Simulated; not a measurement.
## AlGaP2 under changes of volume

One of the cells (20.379 Å³/atom); the others are scaled copies at fixed shape and fractional positions:

```xyz
4
Lattice="3.8655 0.0000 0.0000 0.0000 3.8655 0.0000 0.0000 0.0000 5.4556" Properties=species:S:1:pos:R:3 pbc="T T T"
Ga    0.0000    0.0000    0.0000
P     1.9327    0.0000    4.0896
P     0.0000    1.9327    1.3660
Al    1.9327    1.9327    2.7278
```

The cell comes from a database or a generator and needn't be the stable form of this composition.

- Program: an electronic-structure code
- Functional: LDA
- Potentials or basis: built-in PAW
- Cutoff: 420 eV (not typed: the program's choice for these potentials)
- k mesh: 7 × 7 × 5
- Occupations: fermi-dirac, width 0.05 eV
- Spin: no spin polarisation

```csv
volume (Å³/atom),energy over the lowest point (meV/atom),pressure (GPa),gap on the mesh (eV),largest force (eV/Å)
19.157,?,?,?,?
19.564,0.84,1.3,1.42,0.098
19.972,0.00,-0.6,1.45,0.089
20.379,3.70,-2.3,1.49,0.079
20.787,11.48,-3.8,1.51,0.070
21.195,22.90,-5.2,1.54,0.060
21.602,37.60,-6.4,1.51,0.051
```

Task: What does the run at 19.157 Å³/atom give?

Result: Energy over the lowest point 6.75 meV/atom; pressure 3.4 GPa; gap on the mesh 1.38 eV; largest force 0.107 eV/Å.

Worked out: A Birch-Murnaghan fit of order 3 (a polynomial in V^(-2/3)) to the other rows has its minimum at 19.84 Å³/atom with B0 = V·E''(V) = 90 GPa and B' = 4.2 at fixed shape and positions, which overstates the stiffness. It gives 6.71 meV/atom at 19.157 Å³/atom, against the run's 6.75, and -dE/dV = 3.4 GPa, against 3.4. A parabola through the other rows of the gap, of slope 3.15 eV per unit of ln V there, extrapolates to 1.35 eV, against the run's 1.38.

Energies are extrapolated to zero smearing.

Caveats: odd divisions of the mesh miss points on the zone boundary, where band edges often lie, so the gap on the mesh can be too wide; the PAW data sets come from PBE, with cores solved anew for the run's functional, which leaves a small shift of forces and pressure.

A mesh can miss the band edges. Spin-orbit coupling on Ga is left out.

Timing: 7 timed runs behind this (LDA single point; inputs of 4 atoms) took 2.7 to 2.9 s of wall time each (median 2.8 s), on one thread of Intel Xeon at 2.3 GHz. Launch command: `dft run input.yaml --threads 1 --pin off --max-ram 3584MiB --backend cpu --events-out ev --progress --plain --runs-dir out`. The hosts were shared, and the program was a development build.
